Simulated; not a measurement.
# Calculated with an electronic-structure code: Ca2ZnN2, relaxation

Launch command:

```bash
dft run input.yaml --threads 2 --pin off --max-ram 2560MiB --backend cpu --events-out ev --progress --plain --runs-dir out
```

Input:

```yaml
crystal:
  lattice:
    - [0.0, 3.557082, 0.0]
    - [3.557082, 0.0, 0.0]
    - [1.778541, 1.778541, -6.28249]
  atoms:
    - { symbol: Zn, position: [0.0, 0.0, 0.0] }
    - { symbol: Ca, position: [0.336, 0.336, 0.328] }
    - { symbol: Ca, position: [0.664, 0.664, 0.672] }
    - { symbol: "N", position: [0.1455, 0.1455, 0.709] }
    - { symbol: "N", position: [0.8545, 0.8545, 0.291] }
  symmetry: { tolerance: 0.0003 }
kpoints:
  mp_grid: { grid: [7, 7, 7], shift: [0, 0, 0] }
magnetization:
  spin_polarized: false
scf:
  occupations: { method: fermi_dirac }
  lower_state_search: "off"
hamiltonian:
  pseudopotentials: { kind: paw }
  xc: pbe
basis:
  ecutwfc: 420
  fft_grid_basis: typed
relax:
  max_steps: 40
  f_tol: 0.03
output:
  forces: true
  stress: true
  eigenvalues: true
  bader: true
  populations: true
  elf: true
  write_potential: true
  volumetric_format: npy
  dos:
    e_range: [-12, 8]
    de: 0.05
    projected: { site_lists: { Ca: [Ca], "N": ["N"], Zn: [Zn] } }
  write_density: true
checkpoint:
  read: saved_state
```

Origin of the cell: a database entry, scaled a little.

The smearing width isn't typed, so it takes its default of 0.1 eV.

The saved state is a converged single point of the same cell.

Steps:

| step | ΔF (meV/atom) | max force component (eV/Å) | SCF iterations | step was |
| --- | --- | --- | --- | --- |
| 1 | 0.0 | 0.158 | 6 | accepted |
| 2 | -0.1 | 0.138 | 6 | accepted |
| 3 | -0.4 | 0.059 | 6 | accepted |
| 4 | -0.5 | 0.002 | 6 | accepted |

Step 1, with forces in eV/Å:

```xyz
5
Lattice="0.000 3.557 0.000 3.557 0.000 0.000 1.779 1.779 -6.282" Properties=species:S:1:pos:R:3:forces:R:3 pbc="T T T" step=1
Zn    0.000    0.000    0.000    0.000    0.000    0.000
Ca    1.779    1.779   -2.061    0.000    0.000    0.114
Ca    3.557    3.557   -4.222    0.000    0.000   -0.114
N     1.779    1.779   -4.454    0.000    0.000    0.158
N     3.557    3.557   -1.828    0.000    0.000   -0.158
```

Step 2, with forces in eV/Å:

```xyz
5
Lattice="0.000 3.557 0.000 3.557 0.000 0.000 1.779 1.779 -6.282" Properties=species:S:1:pos:R:3:forces:R:3 pbc="T T T" step=2
Zn    0.000    0.000    0.000    0.000    0.000    0.000
Ca    1.779    1.779   -2.034    0.000    0.000   -0.138
Ca    3.557    3.557   -4.248    0.000    0.000    0.138
N     1.779    1.779   -4.449    0.000    0.000    0.019
N     3.557    3.557   -1.833    0.000    0.000   -0.019
```

Step 3, with forces in eV/Å:

```xyz
5
Lattice="0.000 3.557 0.000 3.557 0.000 0.000 1.779 1.779 -6.282" Properties=species:S:1:pos:R:3:forces:R:3 pbc="T T T" step=3
Zn    0.000    0.000    0.000    0.000    0.000    0.000
Ca    1.779    1.779   -2.048    0.000    0.000   -0.007
Ca    3.557    3.557   -4.234    0.000    0.000    0.007
N     1.779    1.779   -4.450    0.000    0.000    0.059
N     3.557    3.557   -1.832    0.000    0.000   -0.059
```

Step 4, with forces in eV/Å:

```xyz
5
Lattice="0.000 3.557 0.000 3.557 0.000 0.000 1.779 1.779 -6.282" Properties=species:S:1:pos:R:3:forces:R:3 pbc="T T T" step=4
Zn    0.000    0.000    0.000    0.000    0.000    0.000
Ca    1.779    1.779   -2.049    0.000    0.000    0.000
Ca    3.557    3.557   -4.234    0.000    0.000    0.000
N     1.779    1.779   -4.448    0.000    0.000    0.002
N     3.557    3.557   -1.835    0.000    0.000   -0.002
```

| Quantity | Value |
| --- | --- |
| Free energy lowered by | 0.5 meV/atom |
| Final pressure | 1.80 GPa |
| Relaxation steps listed | 4 |

Caveats: the SCF threshold is looser than advised for a stress; the relaxation held the start's symmetry, so the end may be a saddle point.

It ran for 43 s of wall time on 2 CPU thread(s) of a shared host, from a saved density.
